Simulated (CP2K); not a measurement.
Runs of CP2K 2026.2 on CSO. It takes space group Cm (No. 8, monoclinic). Conventional cell: a = 5.201 Å, b = 7.256 Å, c = 4.245 Å, α = 90.00°, β = 102.67°, γ = 90.00°. Around S (site symmetry m) lie 1 C at 1.56 Å. Around O (site symmetry m) lie 1 C at 1.18 Å. C (site symmetry m) is surrounded by 1 O at 1.18 Å. The cell comes from a database or a generator and needn't be the stable form of this composition.

| task | level | potentials or basis | smearing | EPS_DEFAULT | NGRIDS | points a segment of the path (NPOINTS) | bands added on the path | CUTOFF of the grids | gap on the mesh (eV) | pressure (GPa) | largest force (eV/Å) |
| --- | --- | --- | --- | --- | --- | --- | --- | --- | --- | --- | --- |
| band structure | PBEsol | POTENTIAL_UZH S GTH-PBE-q6, O GTH-PBE-q6, C GTH-PBE-q4; TZVP-MOLOPT-PBE-GTH basis | fermi-dirac 0.0259 eV | 1.0E-10 | 5 | 10 | 6 | 600 Ry | 4.92 | 0.6 | 0.56 |
| band structure | TB-mBJ | POTENTIAL_UZH S GTH-PBE-q6, O GTH-PBE-q6, C GTH-PBE-q4; TZVP-MOLOPT-PBE-GTH basis | fermi-dirac 0.05 eV | 1.0E-9 | 4 | 6 | 6 | 850 Ry | 5.36 | - | - |
| single point | PBEsol | POTENTIAL_UZH S GTH-PBE-q6, O GTH-PBE-q6, C GTH-PBE-q4; TZVP-MOLOPT-PBE-GTH basis | fermi-dirac 0.05 eV | 1.0E-10 | 5 | - | - | 600 Ry | 4.92 | 0.6 | 0.56 |
| band structure | r2SCAN | POTENTIAL_UZH S GTH-SCAN-q6, O GTH-SCAN-q6, C GTH-SCAN-q4; TZVP-MOLOPT-SCAN-GTH basis | fermi-dirac 0.05 eV | 1.0E-9 | 5 | 8 | 4 | 850 Ry | (a) | -1.2 | 1.16 |
| band structure | LDA | GTH_POTENTIALS S GTH-PADE-q6, O GTH-PADE-q6, C GTH-PADE-q4; TZVP-MOLOPT-PBE-GTH basis | fermi-dirac 0.05 eV | 1.0E-9 | 5 | 6 | 6 | 600 Ry | 4.84 | -1.6 | (b) |

Alike in all rows: no spin polarisation; cell as given; k mesh 7 × 7 × 7.

Task: Fill in the values left out.

Result: (a) 5.40; (b) 0.81.

Caveats: the basis of atomic orbitals isn't converged, which shifts pressures, moduli and gaps; the potentials were made for another functional, which shifts forces and pressure (some runs); this is a model potential without an energy functional, so only levels have meaning (some runs); an odd mesh through Γ misses points on the zone boundary, where band edges often lie (some runs); forces of over 1 eV/Å show positions far from the minimum, so gaps and moduli don't describe the material at rest (some runs).

Wall times with 3 atoms in the input: LDA band structure, 31 s; PBEsol single point, 31 s; PBEsol band structure, 38 s; r2SCAN band structure, 81 s; TB-mBJ band structure, 2 min. They ran on one thread of AMD EPYC 7R43 (Zen 3) or Arm Neoverse N1. Launch command of the longest: `OMP_NUM_THREADS=1 cp2k.psmp -i cso_bands.inp -o cso_bands.out`. Each time covers all that its run computed. The hosts were shared with other jobs.
